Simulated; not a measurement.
CrCuSe2 (R3m); volume scaled by 1.05.

```
Cr Cu Se
1.0
     1.86814    1.07857    6.56253
    -1.86814    1.07857    6.56253
     0.00000   -2.15714    6.56253
Cr Cu Se
1 1 2
Direct
  0.00000 0.00000 0.00000
  0.14400 0.14400 0.14400
  0.26100 0.26100 0.26100
  0.73900 0.73900 0.73900
```

The reference geometry is a structure as deposited in COD; nothing is relaxed.

Functional, mesh and filling: LDA, 8×8×8 k mesh, Fermi–Dirac smearing of 0.05 eV. AE-PAW is all-electron PAW on datasets made for the crystal. Site moments are integrated in spheres about the atoms. Start moments (μB): Cr1 3.

Iteration by iteration:

```json
{"iteration": "1", "Harris–Foulkes energy less the last (meV)": "-94.167", "density residual (eV)": "2.9e-02", "M (μB)": "3.0049", "∫|m| (μB)": "3.4267"}
{"iteration": "2", "Harris–Foulkes energy less the last (meV)": "-40.132", "density residual (eV)": "1.1e-01", "M (μB)": "3.0006", "∫|m| (μB)": "3.3933"}
{"iteration": "3", "Harris–Foulkes energy less the last (meV)": "-14.153", "density residual (eV)": "2.2e-02", "M (μB)": "3.0021", "∫|m| (μB)": "3.4039"}
{"iteration": "4", "Harris–Foulkes energy less the last (meV)": "-4.414", "density residual (eV)": "2.9e-02", "M (μB)": "3.0016", "∫|m| (μB)": "3.3981"}
{"iteration": "5", "Harris–Foulkes energy less the last (meV)": "-0.581", "density residual (eV)": "1.6e-03", "M (μB)": "3.0030", "∫|m| (μB)": "3.4067"}
{"iteration": "6", "Harris–Foulkes energy less the last (meV)": "-0.772", "density residual (eV)": "3.2e-03", "M (μB)": "3.0035", "∫|m| (μB)": "3.4095"}
{"iteration": "7", "Harris–Foulkes energy less the last (meV)": "-0.111", "density residual (eV)": "8.6e-04", "M (μB)": "3.0034", "∫|m| (μB)": "3.4103"}
{"iteration": "8", "Harris–Foulkes energy less the last (meV)": "0.006", "density residual (eV)": "7.9e-05", "M (μB)": "3.0029", "∫|m| (μB)": "3.4075"}
{"iteration": "9", "Harris–Foulkes energy less the last (meV)": "-0.002", "density residual (eV)": "4.9e-05", "M (μB)": "3.0029", "∫|m| (μB)": "3.4072"}
{"iteration": "10", "Harris–Foulkes energy less the last (meV)": "0.000", "density residual (eV)": "7.7e-07", "M (μB)": "3.0030", "∫|m| (μB)": "3.4075"}
{"iteration": "11", "Harris–Foulkes energy less the last (meV)": "0.000", "density residual (eV)": "1.3e-06", "M (μB)": "3.0030", "∫|m| (μB)": "3.4075"}
{"iteration": "12", "Harris–Foulkes energy less the last (meV)": "0.000", "density residual (eV)": "2.8e-07", "M (μB)": "3.0030", "∫|m| (μB)": "3.4075"}
{"iteration": "13", "Harris–Foulkes energy less the last (meV)": "0.000", "density residual (eV)": "9.0e-08", "M (μB)": "3.0030", "∫|m| (μB)": "3.4075"}
```

Site moments (μB): Cr1 2.85, Cu2 -0.01, Se3 -0.08, Se4 -0.04. Cell moment 3.00 μB.

None of this fixes the real material's magnetic order: only patterns that fit the cell were computed, without spin fluctuations and on one mesh and smearing, with a functional that can overstate moments.

Timing: the run behind this (4 atoms in its input) took 75 s on 2 threads of Intel Xeon 6975P-C (Granite Rapids), with a peak memory of 2 GiB. The command was `dft run input.yaml --threads 2 --pin off --max-ram 6144MiB --backend cpu --events-out ev --progress --plain --runs-dir out`. The host was shared, so the time is rough. The program was a development build.
